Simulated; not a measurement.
# Does relaxation matter for the field gradients of LiMgVO₄?

Start: a computed structure from the Materials Project (it need not be an observed phase), taken as it stands.

Space group Cmcm (No. 63); a = 5.7139, b = 8.7143, c = 6.3233 Å.

| site | Wyckoff | site symmetry | x | y | z |
| --- | --- | --- | --- | --- | --- |
| Li | 4c | m2m | 0.5000 | 0.6627 | 0.7500 |
| Mg | 4b | 2/m.. | 0.5000 | 0.0000 | 0.5000 |
| V | 4c | m2m | 0.5000 | 0.3542 | 0.7500 |
| O7 | 8f | m.. | 0.5000 | 0.2399 | 0.9705 |
| O8 | 8g | ..m | 0.7542 | 0.0198 | 0.2500 |

One atom of each set is listed; the run and its k-mesh use a cell of 14 atoms with edges of 5.21, 5.21, 6.32 Å.

Computed with an electronic-structure code: DFT, PBE, plane waves and PAW (field gradients read without the response of the frozen cores, which leaves them typically 4 to 6 % off), scalar-relativistic, 420 eV cutoff, Γ-centred 5×5×4 k-points, Fermi–Dirac smearing 0.02 eV.

The largest force at the start is 0.80 eV/Å. Relaxing the ions at fixed cell moves them by 0.020 Å at most (atom 7, O) and 0.015 Å rms. End positions:

Li (0.5000, 0.6620, 0.7500)
Mg (0.5000, 0.0000, 0.5000)
V (0.5000, 0.3542, 0.7500)
O7 (0.5000, 0.2415, 0.9681)
O8 (0.7559, 0.0219, 0.2500)

```csv
site,moved (Å),first shell before,first shell after,V_zz before (10²¹ V/m²),η before
Li,0.006,4 O at 1.96–2.12 Å,4 O at 1.97–2.12 Å,-0.16,0.20
Mg,0.000,6 O at 2.10–2.15 Å,6 O at 2.11–2.16 Å,-0.47,0.58
V,0.000,4 O at 1.71–1.78 Å,4 O at 1.69–1.76 Å,1.40,0.24
O7,0.020,"1 V at 1.71 Å, 1 Li at 1.96 Å, 1 Mg at 2.10 Å","1 V at 1.69 Å, 1 Li at 1.97 Å, 1 Mg at 2.11 Å",1.86,0.10
O8,0.020,"1 V at 1.78 Å, 1 Li at 2.12 Å, 2 Mg at 2.15 Å","1 V at 1.76 Å, 1 Li at 2.12 Å, 2 Mg at 2.16 Å",2.69,0.33
```

(1) What are V_zz and η after the relaxation?

## Answers

(1) 

```csv
site,V_zz after,η after,change of V_zz
Li,-0.16,0.20,0.00
Mg,-0.41,0.56,+0.06
V,1.33,0.13,-0.07
O7,1.65,0.19,-0.21
O8,2.53,0.35,-0.16
```

The largest change of V_zz is on O7, from 1.86 to 1.65. In per cent, |V_zz| changes by -6 on V, -11 to -6 on O (all sites that start above 0.5).

Time and hardware: of two timed runs behind this (inputs of 14 atoms), the shorter took 10 s of wall time and the longer 32 s, on one thread of Intel Xeon 6975P-C (Granite Rapids). Launch command: `dft run input.yaml --threads 1 --pin off --max-ram 3072MiB --backend cpu --events-out ev --progress --plain --runs-dir out`. The hosts were shared, and the program was a development build.
